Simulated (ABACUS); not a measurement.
# InP (P6_3mc) in ABACUS: further runs

One crystal, InP, is run at these levels: PBE; tasks: band structure, equation of state.

All numbers are computed with ABACUS 3.10.1; they aren't measurements. Logs are shortened: lines on timing, memory, paths and dates and some standing lists are left out, and cuts for length are marked.

## Step 1: The crystal as given

Symmetry: P6_3mc, No. 186, hexagonal system. The conventional cell has a = 4.168 Å, b = 4.168 Å, c = 6.840 Å, α = 90.00°, β = 90.00°, γ = 120.00°. Around In (site symmetry 3m) lie 4 P at 2.55 to 2.56 Å. P (site symmetry 3m) is surrounded by 4 In at 2.55 to 2.56 Å.

Measurements of this composition are mostly on another form, of space group No. 216.

## Step 2: Band structure, PBE

The input, INPUT:

```
INPUT_PARAMETERS
suffix              InP
calculation         nscf
basis_type          lcao
pseudo_dir          ./
orbital_dir         ./
symmetry            -1
dft_functional      pbe
ecutwfc             100.0
pseudo_rcut         10
nspin               1
nbands              34
ks_solver           genelpa
smearing_method     fd
smearing_sigma      0.00367493
scf_thr             1e-07
scf_nmax            100
mixing_type         broyden
mixing_beta         0.7
init_chg            file
out_band            1
```

The input, STRU:

```
ATOMIC_SPECIES
In 114.8180 In.upf
P 30.9738 P.upf

NUMERICAL_ORBITAL
In_confined-atom_8au_2s2p1d.orb
P_confined-atom_7au_1s1p.orb

LATTICE_CONSTANT
1.8897261246

LATTICE_VECTORS
4.1681106533 0.0000000000 0.0000000000
-2.0840553266 3.6096897115 0.0000000000
0.0000000000 0.0000000000 6.8399900700

ATOMIC_POSITIONS
Direct

In
0.0
2
0.3333333333 0.6666666667 0.0001962500 1 1 1
0.6666666667 0.3333333333 0.5001962500 1 1 1

P
0.0
2
0.3333333333 0.6666666667 0.3748047500 1 1 1
0.6666666667 0.3333333333 0.8748047500 1 1 1
```

The input, KPT:

```
K_POINTS
12
Line
0.00000000 0.00000000 0.00000000 10 // G
0.50000000 0.00000000 0.00000000 10 // M
0.33333333 0.33333333 0.00000000 10 // K
0.00000000 0.00000000 0.00000000 10 // G
0.00000000 0.00000000 0.50000000 10 // A
0.50000000 0.00000000 0.50000000 10 // L
0.33333333 0.33333333 0.50000000 10 // H
0.00000000 0.00000000 0.50000000 1 // A
0.50000000 0.00000000 0.50000000 10 // L
0.50000000 0.00000000 0.00000000 1 // M
0.33333333 0.33333333 0.00000000 10 // K
0.33333333 0.33333333 0.50000000 1 // H
```

Potentials or basis: PseudoDojo NC SR 0.5 PBE stringent, SZ LCAO (the cutoffs set its grid).

Command:

```
OMP_NUM_THREADS=1 mpirun -np 4 abacus > log
```

running log:

```text
ABACUS v3.10.1

               Atomic-orbital Based Ab-initio Computation at UStc

 ------------------------------------------------------------------------------------

 READING GENERAL INFORMATION
                           global_out_dir = OUT.InP/
                           global_in_card = INPUT
                               pseudo_dir = ./
                              orbital_dir = ./
                                    DSIZE = 4
                                    GSIZE = 1

 READING UNITCELL INFORMATION
                                    ntype = 2
                  lattice constant (Bohr) = 1.88973
              lattice constant (Angstrom) = 1

 READING ATOM TYPE 1
                               atom label = In
                      L=0, number of zeta = 2
                      L=1, number of zeta = 2
                      L=2, number of zeta = 1
             number of atom for this type = 2

 READING ATOM TYPE 2
                               atom label = P
                      L=0, number of zeta = 1
                      L=1, number of zeta = 1
             number of atom for this type = 2

                        TOTAL ATOM NUMBER = 4
DIRECT COORDINATES
    atom                   x                   y                   z     mag                  vx                  vy                  vz
taud_In1            0.3333333333        0.6666666667        0.0001962500  0.0000        0.0000000000        0.0000000000        0.0000000000
taud_In2            0.6666666667        0.3333333333        0.5001962500  0.0000        0.0000000000        0.0000000000        0.0000000000
taud_P1            0.3333333333        0.6666666667        0.3748047500  0.0000        0.0000000000        0.0000000000        0.0000000000
taud_P2            0.6666666667        0.3333333333        0.8748047500  0.0000        0.0000000000        0.0000000000        0.0000000000

                          Volume (Bohr^3) = 694.482
                             Volume (A^3) = 102.912

 Lattice vectors: (Cartesian coordinate: in unit of a_0)
             +4.16811                  +0                  +0
             -2.08406            +3.60969                  +0
                   +0                  +0            +6.83999
 Reciprocal vectors: (Cartesian coordinate: in unit of 2 pi/a_0)
            +0.239917           +0.138516                  -0
                   -0           +0.277032                  -0
                   +0                  -0           +0.146199
 The esolver type has been set to : ksdft_lcao

                PAO radial cut off (Bohr) = 10

 Read in pseudopotential file is In.upf
                     pseudopotential type = NC
          exchange-correlation functional = PBE
                 nonlocal core correction = 1
                        valence electrons = 21
                                     lmax = 2
                           number of zeta = 5
                     number of projectors = 6
                           L of projector = 0
[... 5 lines left out ...]
                PAO radial cut off (Bohr) = 10

 Read in pseudopotential file is P.upf
                     pseudopotential type = NC
          exchange-correlation functional = PBE
                 nonlocal core correction = 1
                        valence electrons = 5
                                     lmax = 2
                           number of zeta = 2
                     number of projectors = 6
                           L of projector = 0
                           L of projector = 0
                           L of projector = 1
                           L of projector = 1
                           L of projector = 2
                           L of projector = 2
     initial pseudo atomic orbital number = 34

 SETUP THE ELECTRONS NUMBER
            electron number of element In = 21
      total electron number of element In = 42
             electron number of element P = 5
       total electron number of element P = 10
            AUTOSET number of electrons:  = 52
                           occupied bands = 26
                                   NLOCAL = 34
                                   NBANDS = 34
                                   NBANDS = 34
                                   NLOCAL = 34

%%%%%%%%%%%%%%%%%%%%%%%%%%%%%%%%%%%%%%%%%%%%%%%%%%%%%%%%%%%%%%%%%%%%%%%%%%%%%%%%%%%%%%%%%%%%%%%%%%%%%%%%%%
 Warning: the number of valence electrons in pseudopotential > 3 for In: [Kr] 4d10 5s2 5p1
 Pseudopotentials with additional electrons can yield (more) accurate outcomes, but may be less efficient.
 If you're confident that your chosen pseudopotential is appropriate, you can safely ignore this warning.
%%%%%%%%%%%%%%%%%%%%%%%%%%%%%%%%%%%%%%%%%%%%%%%%%%%%%%%%%%%%%%%%%%%%%%%%%%%%%%%%%%%%%%%%%%%%%%%%%%%%%%%%%%

 SETUP THE PLANE WAVE BASIS
 energy cutoff for charge/potential (unit:Ry) = 400
            fft grid for charge/potential = [ 54, 54, 90 ]
                        fft grid division = [ 3, 3, 3 ]
        big fft grid for charge/potential = [ 18, 18, 30 ]
                                     nbxx = 2592
                                     nrxx = 69984

 SETUP PLANE WAVES FOR CHARGE/POTENTIAL
                    number of plane waves = 93677
                         number of sticks = 1723

 PARALLEL PW FOR CHARGE/POTENTIAL
     PROC   COLUMNS(POT)             PW
        1            431          23421
        2            430          23418
        3            431          23419
        4            431          23419
 --------------- sum -------------------
        4           1723          93677
                            number of |g| = 3840
                                  max |g| = 36.1729
                                  min |g| = 0.0767468

----------- Double Check Mixing Parameters Begin ------------
mixing_type: broyden
mixing_beta: 0.7
mixing_gg0: 1
mixing_gg0_min: 0.1
mixing_ndim: 8
----------- Double Check Mixing Parameters End ------------

 SETUP K-POINTS
                                    nspin = 1
                                   nkstot = 93
K-POINTS DIRECT COORDINATES
 KPOINTS    DIRECT_X    DIRECT_Y    DIRECT_Z  WEIGHT
       1  0.00000000  0.00000000  0.00000000  1.0000
       2  0.05000000  0.00000000  0.00000000  1.0000
       3  0.10000000  0.00000000  0.00000000  1.0000
       4  0.15000000  0.00000000  0.00000000  1.0000
       5  0.20000000  0.00000000  0.00000000  1.0000
       6  0.25000000  0.00000000  0.00000000  1.0000
[... 22 lines left out ...]
      29  0.06666667  0.06666667  0.00000000  1.0000
      30  0.03333333  0.03333333  0.00000000  1.0000
[... 63 further k points ...]

           k-point number in this process = 93
       minimum distributed K point number = 93

[... K-POINTS CARTESIAN COORDINATES: 93 rows ...]

[... K-POINTS DIRECT COORDINATES: 93 rows ...]

 SETUP PLANE WAVES FOR WAVE FUNCTIONS
     energy cutoff for wavefunc (unit:Ry) = 100
              fft grid for wave functions = [ 54, 54, 90 ]
                    number of plane waves = 13945
                         number of sticks = 475

 PARALLEL PW FOR WAVE FUNCTIONS
     PROC   COLUMNS(POT)             PW
        1            119           3489
        2            118           3482
        3            119           3487
        4            119           3487
 --------------- sum -------------------
        4            475          13945

 SET NONLOCAL PSEUDOPOTENTIAL PROJECTORS
 SET NONLOCAL PSEUDOPOTENTIAL PROJECTORS
 max number of nonlocal projetors among all species is 6

 -------------------------------------------
 NONSELF-CONSISTENT
 -------------------------------------------

 SETUP SEARCHING RADIUS FOR PROGRAM TO SEARCH ADJACENT ATOMS
                  longest orb rcut (Bohr) = 8
   longest nonlocal projector rcut (Bohr) = 1.74
                     search radius (Bohr) = 19.5
              searching radius is (Bohr)) = 19.5
         searching radius unit is (Bohr)) = 1.89
                         PeriodicBoundary = 1
                        Radius(unit:lat0) = 10.3
                                   glayer = [ 4, 4, 3 ]
                             glayer_minus = [ 3, 3, 2 ]

Find the coordinate range of the input atom(unit:lat0).
                                  min_tau = [ -18.8, -9.63, -13.7 ]
                                  max_tau = [ 20.8, 13.2, 19.7 ]
                                BoxNumber = [ 7, 7, 5 ]

 SETUP EXTENDED REAL SPACE GRID FOR GRID INTEGRATION
                          real space grid = [ 54, 54, 90 ]
                 big cell numbers in grid = [ 18, 18, 30 ]
             meshcell numbers in big cell = [ 3, 3, 3 ]
                        extended fft grid = [ 22, 22, 19 ]
                dimension of extened grid = [ 63, 63, 69 ]
                            UnitCellTotal = 75
              Atom number in sub-FFT-grid = 4
    Local orbitals number in sub-FFT-grid = 34
                                ParaV.nnr = 9509
                                 init_chg = file
 try to read charge from file
 Read in the charge density: OUT.InP//InP-CHARGE-DENSITY.restart

 LCAO ALGORITHM --------------- ION=   1  ELEC=   1--------------------------------
[... levels at 93 k points of this process ...]

 Density error is 0.00000000000
----------------------------------------------------------
     Energy           Rydberg                 eV
----------------------------------------------------------
 E_KohnSham     -825.3291439005      -11229.1790825083
 E_KS(sigma->0) -825.3291431357      -11229.1790721033
 E_Harris       -825.3291439005      -11229.1790825083
 E_band         -95.6632728045       -1301.5655994690
 E_one_elec     -590.4881020711      -8034.0027893727
 E_Hartree      298.4239529032       4060.2661791669
 E_xc           -120.3904692740      -1637.9963670199
 E_Ewald        -412.8745239291      -5617.4460844728
 E_entropy(-TS) -0.0000015295        -0.0000208099
 E_descf        0.0000000000         0.0000000000
 E_exx          0.0000000000         0.0000000000
 E_Fermi        0.6196624356         8.4309399602
----------------------------------------------------------

 charge density convergence is achieved
 final etot is -11229.179083 eV
 EFERMI = 8.4309399602 eV

 STATE ENERGY(eV) AND OCCUPATIONS    NSPIN == 1
 1/93 kpoint (Cartesian) = 0.0000 0.0000 0.0000 (2928 pws)
       1       -107.629      0.0215054
       2       -107.629      0.0215054
       3       -66.0938      0.0215054
       4       -66.0938      0.0215054
       5       -66.0938      0.0215054
       6       -66.0938      0.0215054
[... 26 lines left out ...]
      33        14.8784    2.14066e-58
      34        16.9559    1.92883e-76

 2/93 kpoint (Cartesian) = 0.011996 0.0069258 0.0000 (2928 pws)
       1       -107.629      0.0215054
       2       -107.629      0.0215054
       3       -66.0938      0.0215054
       4       -66.0938      0.0215054
       5       -66.0938      0.0215054
       6       -66.0938      0.0215054
[... 26 lines left out ...]
      33        14.9709    3.36799e-59
      34        16.9400    2.65133e-76

 3/93 kpoint (Cartesian) = 0.023992 0.013852 0.0000 (2933 pws)
       1       -107.629      0.0215054
       2       -107.629      0.0215054
       3       -66.0938      0.0215054
       4       -66.0938      0.0215054
       5       -66.0938      0.0215054
       6       -66.0938      0.0215054
[... 26 lines left out ...]
      33        15.2330    1.78107e-61
      34        16.8970    6.26584e-76

 4/93 kpoint (Cartesian) = 0.035988 0.020777 0.0000 (2934 pws)
       1       -107.629      0.0215054
       2       -107.629      0.0215054
       3       -66.0938      0.0215054
       4       -66.0938      0.0215054
       5       -66.0938      0.0215054
       6       -66.0938      0.0215054
[... 26 lines left out ...]
      33        15.6256    6.92304e-65
      34        16.8404    1.94347e-75

 5/93 kpoint (Cartesian) = 0.047983 0.027703 0.0000 (2928 pws)
       1       -107.629      0.0215054
       2       -107.629      0.0215054
       3       -66.0939      0.0215054
       4       -66.0938      0.0215054
       5       -66.0938      0.0215054
       6       -66.0938      0.0215054
[... 26 lines left out ...]
      33        16.0989    5.36150e-69
      34        16.7902    5.30535e-75

 6/93 kpoint (Cartesian) = 0.059979 0.034629 0.0000 (2934 pws)
       1       -107.629      0.0215054
       2       -107.629      0.0215054
       3       -66.0939      0.0215054
       4       -66.0939      0.0215054
       5       -66.0938      0.0215054
       6       -66.0938      0.0215054
[... 26 lines left out ...]
      33        16.6019    2.29538e-73
      34        16.7680    8.27127e-75

[... levels at 87 further k points ...]

 --------------------------------------------
 !FINAL_ETOT_IS -11229.17908250827 eV
 --------------------------------------------

 Output bands in file: OUT.InP/BANDS_1.dat
```

Wall time 1.5 s (4 MPI ranks of Intel Xeon Platinum 8259CL at 2.50GHz (Skylake/Cascade Lake), shared host); peak memory 0.4 GiB.

The run converged, but some of its settings lie outside the range that counts as converged, so its numbers aren't taken as properties of the crystal.

What came out:

```
Band gap along the path : 0.84 eV, direct
```

Caveat: the atomic orbitals were generated for these runs and aren't a published set; the density is read from an earlier self-consistent run, whose mesh may be coarse; spin-orbit coupling is left out, which moves the levels of the heavy elements; the basis of atomic orbitals isn't converged, which shifts pressures, moduli and gaps.

(Part 1 of 2 ends here.)
